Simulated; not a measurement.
ZrO2:

```
CELL_PARAMETERS angstrom
5.26000 0.00000 0.00000
0.00000 5.06800 0.00000
0.00000 0.00000 5.07700
ATOMIC_POSITIONS crystal
Zr 0.53000 0.73300 0.25000
Zr 0.47000 0.26700 0.75000
Zr 0.03000 0.26700 0.25000
Zr 0.97000 0.73300 0.75000
O 0.72900 0.46300 0.50000
O 0.27100 0.53700 0.00000
O 0.22900 0.53700 0.50000
O 0.77100 0.46300 0.00000
O 0.86100 0.93200 0.39400
O 0.13900 0.06800 0.89400
O 0.36100 0.06800 0.39400
O 0.63900 0.93200 0.89400
```

Measurements of this composition are mostly on another form, of space group No. 14.

Base run:

- Program: an electronic-structure code
- Functional: PBEsol
- Potentials or basis: all-electron LAPW, scalar-relativistic
- Cutoff: 334 eV
- Density cutoff: 1335 eV
- Basis error allowed: 0.002 eV/atom
- k mesh: 5 × 5 × 5
- Occupations: fermi-dirac, width 0.05 eV
- Spin: no spin polarisation

Its results: band gap on the k mesh 3.82 eV, indirect (least direct gap 4.02 eV); pressure -1.0 GPa; largest force 0.217 eV/Å.

The run is repeated on the same cell with these changes: functional from PBEsol to LDA. What comes out?

Band gap on the k mesh 3.78 eV, indirect (least direct gap 3.98 eV); pressure -6.3 GPa; largest force 0.213 eV/Å.

LDA binds more tightly than PBEsol, so the same cell stands under less pressure.

Not every run made on this cell is shown here.

Wall times with 12 atoms in the input: LDA band structure, 67 s; PBEsol band structure, 71 s. They ran on 8 threads of Intel Xeon at 2.7 GHz. Launch command: `dft run input.yaml --threads 8 --pin off --max-ram 24576MiB --backend cpu --events-out ev --progress --plain --runs-dir out`. The times give a sense of scale, and aren't a controlled comparison. The hosts were shared with other jobs. The program was a development build.
